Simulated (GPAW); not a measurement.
# Zn (Im-3m) in GPAW: further runs, part 2 of 2

GPAW 26.7.0. Earlier steps stand in the parts before.

**3. Relaxation of cell and atoms, PBEsol+D3(BJ)+ATM**

Contents of run.py:

```python
from ase import Atoms
from ase.calculators.mixing import SumCalculator
from ase.filters import FrechetCellFilter
from ase.io import write
from ase.optimize import BFGS
from dftd3.ase import DFTD3
from gpaw import GPAW, PW, setup_paths

setup_paths.insert(0, '.')

atoms = Atoms(['Zn'],
              cell=[[-1.569037, 1.569037, 1.569037],
                    [1.569037, -1.569037, 1.569037],
                    [1.569037, 1.569037, -1.569037]],
              scaled_positions=[[0.0, 0.0, 0.0]],
              pbc=True)

calc = GPAW(mode=PW(600),
            xc='PBEsol',
            kpts={'size': (12, 12, 12), 'gamma': True},
            occupations={'name': 'fermi-dirac', 'width': 0.05},
            nbands=13,
            convergence={'density': 1e-05, 'forces': 0.0001},
            maxiter=150,
            txt='gpaw.txt')
atoms.calc = SumCalculator([calc, DFTD3(damping='d3bj', params_tweaks=dict(method='pbesol', atm=True))])
opt = BFGS(FrechetCellFilter(atoms), trajectory='relax.traj', logfile='-')
done = opt.run(fmax=0.02, steps=60)
calc.write('gs.gpw')
write('result.traj', atoms)
print('Converged:', done)
print('Cell:', atoms.cell.cellpar().round(4))
print('Volume:', round(atoms.get_volume(), 4))
print(atoms.get_scaled_positions().round(5))
```

Potentials or basis: PAW data sets generated in the run's folder for this functional, pw.

Run with:

```
$ gpaw-setup -f PBEsol Zn
$ OMP_NUM_THREADS=1 python run.py
```

gpaw.txt:

```text
__  _  _
 | _ |_)|_||  |
 |__||  | ||/\| - 26.7.0

Input parameters:
  mode=PW(ecut=600.0),
  convergence={'density': 1e-05, 'forces': 0.0001},
  kpts=MonkhorstPack(size=(12, 12, 12), gamma=True),
  maxiter=150,
  nbands=13,
  occupations=Occupations(name='fermi-dirac', width=0.05),
  xc=XC(name='PBEsol')

Diagonalizing LCAO Hamiltonian
Converting LCAO to pw mode

       Zn

Atoms  # Å, Bohr magnetons
|   | symbol |        x |        y |        z |    initial magnetic moments |
|---|--------|----------|----------|----------|-----------------------------|
| 0 |     Zn | 0.000000 | 0.000000 | 0.000000 | ( 0.0000,  0.0000,  0.0000) |

Unit cell  # Å
| periodic |         x |         y |         z |  lengths |     angles |
|----------|-----------|-----------|-----------|----------|------------|
|      yes | -1.569037 |  1.569037 |  1.569037 | 2.717652 | 109.471221 |
|      yes |  1.569037 | -1.569037 |  1.569037 | 2.717652 | 109.471221 |
|      yes |  1.569037 |  1.569037 | -1.569037 | 2.717652 | 109.471221 |
[... 211 lines left out ...]
No gap
No difference between direct/indirect transitions

Stress tensor  # eV/Ang^3
|        x |        y |        z |
|----------|----------|----------|
| 0.033803 | 0.000000 | 0.000000 |
| 0.000000 | 0.033803 | 0.000000 |
| 0.000000 | 0.000000 | 0.033803 |

Forces  # eV/Ang
|       x |        y |       z |
|---------|----------|---------|
| 0.00000 | -0.00000 | 0.00000 |  # Zn   0

Interpolating wave functions to new cell

       Zn

Atoms  # Å, Bohr magnetons
|   | symbol |        x |        y |         z |    initial magnetic moments |
|---|--------|----------|----------|-----------|-----------------------------|
| 0 |     Zn | 0.000000 | 0.000000 | -0.000000 | ( 0.0000,  0.0000,  0.0000) |

Unit cell  # Å
| periodic |         x |         y |         z |  lengths |     angles |
|----------|-----------|-----------|-----------|----------|------------|
|      yes | -1.550962 |  1.550962 |  1.550962 | 2.686344 | 109.471221 |
|      yes |  1.550962 | -1.550962 |  1.550962 | 2.686344 | 109.471221 |
|      yes |  1.550962 |  1.550962 | -1.550962 | 2.686344 | 109.471221 |
[... 211 lines left out ...]
No gap
No difference between direct/indirect transitions

Stress tensor  # eV/Ang^3
|         x |         y |        z |
|-----------|-----------|----------|
|  0.021737 | -0.000000 | 0.000000 |
| -0.000000 |  0.021737 | 0.000000 |
|  0.000000 |  0.000000 | 0.021737 |

Forces  # eV/Ang
|       x |       y |       z |
|---------|---------|---------|
| 0.00000 | 0.00000 | 0.00000 |  # Zn   0

Interpolating wave functions to new cell

       Zn

Atoms  # Å, Bohr magnetons
|   | symbol |        x |        y |         z |    initial magnetic moments |
|---|--------|----------|----------|-----------|-----------------------------|
| 0 |     Zn | 0.000000 | 0.000000 | -0.000000 | ( 0.0000,  0.0000,  0.0000) |

Unit cell  # Å
| periodic |         x |         y |         z |  lengths |     angles |
|----------|-----------|-----------|-----------|----------|------------|
|      yes | -1.494033 |  1.494033 |  1.494033 | 2.587741 | 109.471221 |
|      yes |  1.494033 | -1.494033 |  1.494033 | 2.587741 | 109.471221 |
|      yes |  1.494033 |  1.494033 | -1.494033 | 2.587741 | 109.471221 |
[... 214 lines left out ...]
Stress tensor  # eV/Ang^3
|         x |         y |         z |
|-----------|-----------|-----------|
| -0.040781 | -0.000000 | -0.000000 |
| -0.000000 | -0.040781 | -0.000000 |
| -0.000000 | -0.000000 | -0.040781 |

Forces  # eV/Ang
|       x |        y |        z |
|---------|----------|----------|
| 0.00000 | -0.00000 | -0.00000 |  # Zn   0

Interpolating wave functions to new cell

       Zn

Atoms  # Å, Bohr magnetons
|   | symbol |        x |         y |         z |    initial magnetic moments |
|---|--------|----------|-----------|-----------|-----------------------------|
| 0 |     Zn | 0.000000 | -0.000000 | -0.000000 | ( 0.0000,  0.0000,  0.0000) |

Unit cell  # Å
| periodic |         x |         y |         z |  lengths |     angles |
|----------|-----------|-----------|-----------|----------|------------|
|      yes | -1.509141 |  1.509141 |  1.509141 | 2.613909 | 109.471221 |
|      yes |  1.509141 | -1.509141 |  1.509141 | 2.613909 | 109.471221 |
|      yes |  1.509141 |  1.509141 | -1.509141 | 2.613909 | 109.471221 |
[... 214 lines left out ...]
Stress tensor  # eV/Ang^3
|         x |         y |         z |
|-----------|-----------|-----------|
| -0.019823 | -0.000000 | -0.000000 |
| -0.000000 | -0.019823 |  0.000000 |
| -0.000000 |  0.000000 | -0.019823 |

Forces  # eV/Ang
|       x |       y |        z |
|---------|---------|----------|
| 0.00000 | 0.00000 | -0.00000 |  # Zn   0

Interpolating wave functions to new cell

       Zn

Atoms  # Å, Bohr magnetons
|   | symbol |        x |         y |         z |    initial magnetic moments |
|---|--------|----------|-----------|-----------|-----------------------------|
| 0 |     Zn | 0.000000 | -0.000000 | -0.000000 | ( 0.0000,  0.0000,  0.0000) |

Unit cell  # Å
| periodic |         x |         y |         z |  lengths |     angles |
|----------|-----------|-----------|-----------|----------|------------|
|      yes | -1.506997 |  1.506997 |  1.506997 | 2.610195 | 109.471221 |
|      yes |  1.506997 | -1.506997 |  1.506997 | 2.610195 | 109.471221 |
|      yes |  1.506997 |  1.506997 | -1.506997 | 2.610195 | 109.471221 |
[... 163 lines left out ...]
SCF iterations
|iter     | |      energy | eigst |  dens |force |
|---------|-|-------------|-------|-------|------|
|iter:   1| |   -1.561970 | -2.69 |       |      |
|iter:   2| |   -1.561934 | -5.55 | -2.90 |      |
|iter:   3| |   -1.561830c| -4.94 | -2.95 |      |
|iter:   4| |   -1.561827c| -6.57 | -3.55 |      |
|iter:   5| |   -1.561828c| -6.50 | -3.81 |      |
|iter:   6| |   -1.561828c| -8.72c| -4.79 |      |
|iter:   7| |   -1.561828c| -8.72c| -4.95 |      |
|iter:   8| |   -1.561828c|-10.89c| -7.24c|      |
|iter:   9| |   -1.561828c|-10.73c| -7.53c|-25.34c|

Converged in 9 steps
Energy contributions relative to reference atoms: (reference = -48822.745610)

Energy contributions:
  Kinetic:          -1.154188
  Coulomb:           3.255417
  Zero:             -0.036776
  External:          0.000000
  Xc:               -3.624697
  Entropy:          -0.003167
  Spinorbit:         0.000000
  ----------------------------
  Free energy:      -1.563411
  Extrapolated:     -1.561828
[... 24 lines left out ...]
Stress tensor  # eV/Ang^3
|         x |         y |         z |
|-----------|-----------|-----------|
| -0.022618 |  0.000000 |  0.000000 |
|  0.000000 | -0.022618 |  0.000000 |
|  0.000000 |  0.000000 | -0.022618 |

Forces  # eV/Ang
|       x |        y |       z |
|---------|----------|---------|
| 0.00000 | -0.00000 | 0.00000 |  # Zn   0

# Writing to gs.gpw (mode='')
```

What came out:

- Free energy: -1.9173 eV
- Relaxed volume: 13.69 Å³/atom
- Relaxed cell: a = 2.610 Å, b = 2.610 Å, c = 2.610 Å, α = 109.47°, β = 109.47°, γ = 109.47°
- Space group after relaxing (to 0.05 Å): Im-3m (No. 229)
- Energy gained by relaxing: 53.4 meV/atom
- Ionic steps: 5
- Pressure after relaxing: 0.0 GPa
- Band gap on the k mesh: none (metal or under the smearing width)
- Dispersion energy per atom: -0.354 eV

Step by step:
```tsv
step	energy change (eV)	largest force (eV/Å)	pressure (GPa)	volume (Å³)
1	0.0000	0.0000	-8.41	15.45
2	-0.0247	0.0000	-6.65	14.92
3	-0.0504	0.0000	2.74	13.34
4	-0.0533	0.0000	-0.44	13.75
5	-0.0534	0.0000	-0.01	13.69
```

Final structure:
```
Zn
1.0
    -1.50700    1.50700    1.50700
     1.50700   -1.50700    1.50700
     1.50700    1.50700   -1.50700
Zn
1
Direct
  0.00000 0.00000 0.00000
```

Caveat: the real-space grid changes only in steps as the cell moves; pairwise dispersion overbinds metals, which lowers pressure and volume.

**4. Relaxation of cell and atoms, PBEsol+D4**

run.py, as its differences from that of step 3:

```diff
@@ -5,3 +5,3 @@
 from ase.optimize import BFGS
-from dftd3.ase import DFTD3
+from dftd4.ase import DFTD4
 from gpaw import GPAW, PW, setup_paths
@@ -25,3 +25,3 @@
             txt='gpaw.txt')
-atoms.calc = SumCalculator([calc, DFTD3(damping='d3bj', params_tweaks=dict(method='pbesol', atm=True))])
+atoms.calc = SumCalculator([calc, DFTD4(method='pbesol')])
 opt = BFGS(FrechetCellFilter(atoms), trajectory='relax.traj', logfile='-')
```

Potentials or basis: PAW data sets generated in the run's folder for this functional, pw.

Run with:

```
$ gpaw-setup -f PBEsol Zn
$ OMP_NUM_THREADS=1 python run.py
```

gpaw.txt:

```text
__  _  _
 | _ |_)|_||  |
 |__||  | ||/\| - 26.7.0

Input parameters:
  mode=PW(ecut=600.0),
  convergence={'density': 1e-05, 'forces': 0.0001},
  kpts=MonkhorstPack(size=(12, 12, 12), gamma=True),
  maxiter=150,
  nbands=13,
  occupations=Occupations(name='fermi-dirac', width=0.05),
  xc=XC(name='PBEsol')

Diagonalizing LCAO Hamiltonian
Converting LCAO to pw mode

       Zn

Atoms  # Å, Bohr magnetons
|   | symbol |        x |        y |        z |    initial magnetic moments |
|---|--------|----------|----------|----------|-----------------------------|
| 0 |     Zn | 0.000000 | 0.000000 | 0.000000 | ( 0.0000,  0.0000,  0.0000) |

Unit cell  # Å
| periodic |         x |         y |         z |  lengths |     angles |
|----------|-----------|-----------|-----------|----------|------------|
|      yes | -1.569037 |  1.569037 |  1.569037 | 2.717652 | 109.471221 |
|      yes |  1.569037 | -1.569037 |  1.569037 | 2.717652 | 109.471221 |
|      yes |  1.569037 |  1.569037 | -1.569037 | 2.717652 | 109.471221 |

Number of symmetries: 48
Symmetry operations  # r_c * U_cc + t_c -> r_c
|    | kind |            matrix            |
|----|------|------------------------------|
|  0 |  σ   |  1, 1, 1,  0, 0,-1,  0,-1, 0 |
|  1 |  C4  |  1, 1, 1,  0, 0,-1, -1, 0, 0 |
|  2 |  C2  |  1, 1, 1,  0,-1, 0,  0, 0,-1 |
|  3 |  S6  |  1, 1, 1,  0,-1, 0, -1, 0, 0 |
|  4 |  S6  |  1, 1, 1, -1, 0, 0,  0, 0,-1 |
|  5 |  C4  |  1, 1, 1, -1, 0, 0,  0,-1, 0 |
|  6 |  E   |  1, 0, 0,  0, 1, 0,  0, 0, 1 |
|  7 |  σ   |  1, 0, 0,  0, 1, 0, -1,-1,-1 |
|  8 |  σ   |  1, 0, 0,  0, 0, 1,  0, 1, 0 |
[... 200 lines left out ...]
Stress tensor  # eV/Ang^3
|         x |         y |         z |
|-----------|-----------|-----------|
|  0.033803 | -0.000000 | -0.000000 |
| -0.000000 |  0.033803 |  0.000000 |
| -0.000000 |  0.000000 |  0.033803 |

Forces  # eV/Ang
|        x |       y |       z |
|----------|---------|---------|
| -0.00000 | 0.00000 | 0.00000 |  # Zn   0

Interpolating wave functions to new cell

       Zn

Atoms  # Å, Bohr magnetons
|   | symbol |         x |         y |         z |    initial magnetic moments |
|---|--------|-----------|-----------|-----------|-----------------------------|
| 0 |     Zn | -0.000000 | -0.000000 | -0.000000 | ( 0.0000,  0.0000,  0.0000) |

Unit cell  # Å
| periodic |         x |         y |         z |  lengths |     angles |
|----------|-----------|-----------|-----------|----------|------------|
|      yes | -1.553497 |  1.553497 |  1.553497 | 2.690735 | 109.471221 |
|      yes |  1.553497 | -1.553497 |  1.553497 | 2.690735 | 109.471221 |
|      yes |  1.553497 |  1.553497 | -1.553497 | 2.690735 | 109.471221 |

Number of symmetries: 48
Symmetry operations  # r_c * U_cc + t_c -> r_c
|    | kind |            matrix            |
|----|------|------------------------------|
|  0 |  σ   |  1, 1, 1,  0, 0,-1,  0,-1, 0 |
|  1 |  C4  |  1, 1, 1,  0, 0,-1, -1, 0, 0 |
|  2 |  C2  |  1, 1, 1,  0,-1, 0,  0, 0,-1 |
|  3 |  S6  |  1, 1, 1,  0,-1, 0, -1, 0, 0 |
|  4 |  S6  |  1, 1, 1, -1, 0, 0,  0, 0,-1 |
|  5 |  C4  |  1, 1, 1, -1, 0, 0,  0,-1, 0 |
|  6 |  E   |  1, 0, 0,  0, 1, 0,  0, 0, 1 |
|  7 |  σ   |  1, 0, 0,  0, 1, 0, -1,-1,-1 |
|  8 |  σ   |  1, 0, 0,  0, 0, 1,  0, 1, 0 |
[... 200 lines left out ...]
Stress tensor  # eV/Ang^3
|         x |         y |         z |
|-----------|-----------|-----------|
|  0.023575 | -0.000000 | -0.000000 |
| -0.000000 |  0.023575 | -0.000000 |
| -0.000000 | -0.000000 |  0.023575 |

Forces  # eV/Ang
|       x |       y |        z |
|---------|---------|----------|
| 0.00000 | 0.00000 | -0.00000 |  # Zn   0

Interpolating wave functions to new cell

       Zn

Atoms  # Å, Bohr magnetons
|   | symbol |         x |        y |         z |    initial magnetic moments |
|---|--------|-----------|----------|-----------|-----------------------------|
| 0 |     Zn | -0.000000 | 0.000000 | -0.000000 | ( 0.0000,  0.0000,  0.0000) |
[... 221 lines left out ...]
Stress tensor  # eV/Ang^3
|         x |         y |         z |
|-----------|-----------|-----------|
| -0.026176 |  0.000000 | -0.000000 |
|  0.000000 | -0.026176 |  0.000000 |
| -0.000000 |  0.000000 | -0.026176 |

Forces  # eV/Ang
|       x |        y |       z |
|---------|----------|---------|
| 0.00000 | -0.00000 | 0.00000 |  # Zn   0

Interpolating wave functions to new cell

       Zn

Atoms  # Å, Bohr magnetons
|   | symbol |         x |        y |         z |    initial magnetic moments |
|---|--------|-----------|----------|-----------|-----------------------------|
| 0 |     Zn | -0.000000 | 0.000000 | -0.000000 | ( 0.0000,  0.0000,  0.0000) |
[... 221 lines left out ...]
Stress tensor  # eV/Ang^3
|         x |         y |         z |
|-----------|-----------|-----------|
| -0.011591 | -0.000000 |  0.000000 |
| -0.000000 | -0.011591 | -0.000000 |
|  0.000000 | -0.000000 | -0.011591 |

Forces  # eV/Ang
|       x |       y |        z |
|---------|---------|----------|
| 0.00000 | 0.00000 | -0.00000 |  # Zn   0

Interpolating wave functions to new cell

       Zn

Atoms  # Å, Bohr magnetons
|   | symbol |         x |        y |         z |    initial magnetic moments |
|---|--------|-----------|----------|-----------|-----------------------------|
| 0 |     Zn | -0.000000 | 0.000000 | -0.000000 | ( 0.0000,  0.0000,  0.0000) |
[... 170 lines left out ...]
SCF iterations
|iter     | |      energy | eigst |  dens |force |
|---------|-|-------------|-------|-------|------|
|iter:   1| |   -1.565448 | -2.92 |       |      |
|iter:   2| |   -1.565427 | -5.76 | -3.01 |      |
|iter:   3| |   -1.565365c| -5.16 | -3.06 |      |
|iter:   4| |   -1.565364c| -6.80 | -3.66 |      |
|iter:   5| |   -1.565364c| -6.73 | -3.93 |      |
|iter:   6| |   -1.565364c| -7.43c| -4.91 |      |
|iter:   7| |   -1.565364c| -8.63c| -5.07c|      |
|iter:   8| |   -1.565364c| -9.99c| -6.88c|-24.89c|

Converged in 8 steps
Energy contributions relative to reference atoms: (reference = -48822.745610)

Energy contributions:
  Kinetic:          -1.402544
  Coulomb:           3.409863
  Zero:             -0.036052
  External:          0.000000
  Xc:               -3.535026
  Entropy:          -0.003211
  Spinorbit:         0.000000
  ----------------------------
  Free energy:      -1.566970
  Extrapolated:     -1.565364
[... 24 lines left out ...]
Stress tensor  # eV/Ang^3
|         x |         y |         z |
|-----------|-----------|-----------|
| -0.013582 |  0.000000 |  0.000000 |
|  0.000000 | -0.013582 |  0.000000 |
|  0.000000 |  0.000000 | -0.013582 |

Forces  # eV/Ang
|        x |        y |       z |
|----------|----------|---------|
| -0.00000 | -0.00000 | 0.00000 |  # Zn   0

# Writing to gs.gpw (mode='')
```

Results:

* Free energy: -1.7691 eV
* Relaxed volume: 13.88 Å³/atom
* Relaxed cell: a = 2.623 Å, b = 2.623 Å, c = 2.623 Å, α = 109.47°, β = 109.47°, γ = 109.47°
* Space group after relaxing (to 0.05 Å): Im-3m (No. 229)
* Energy gained by relaxing: 40.1 meV/atom
* Ionic steps: 5
* Pressure after relaxing: 0.0 GPa
* Band gap on the k mesh: none (metal or under the smearing width)
* Dispersion energy per atom: -0.202 eV

The path:
```
step  energy change (eV)  largest force (eV/Å)  pressure (GPa)  volume (Å³)
   1              0.0000                0.0000           -7.22        15.45
   2             -0.0181                0.0000           -5.68        15.00
   3             -0.0385                0.0000            1.93        13.62
   4             -0.0401                0.0000           -0.32        13.93
   5             -0.0401                0.0000           -0.01        13.88
```

Final structure:
```yaml
crystal:
  lattice:
    - [-1.51412, 1.51412, 1.51412]
    - [1.51412, -1.51412, 1.51412]
    - [1.51412, 1.51412, -1.51412]
  atoms:
    - { symbol: Zn, position: [0.00000, 0.00000, 0.00000] }
```

Caveat: the real-space grid changes only in steps as the cell moves; pairwise dispersion overbinds metals, which lowers pressure and volume.

**5. Summary**

```csv
level,gap on the mesh (eV),pressure (GPa),relaxed volume (Å³/atom)
PBEsol+D3(BJ),none,0.0,13.54
PBEsol+D3(BJ)+ATM,none,0.0,13.69
PBEsol+D4,none,0.0,13.88
```

Alike in all rows: task relaxation of cell and atoms; potentials or basis PAW data sets generated in the run's folder for this functional, pw; no spin polarisation; cell relaxed; k mesh 12 × 12 × 12; cutoff (eV) 600; smearing fermi-dirac 0.05 eV.

Caveats: the real-space grid changes only in steps as the cell moves; pairwise dispersion overbinds metals, which lowers pressure and volume.

Absolute energies hang on the potentials; compare differences alone.
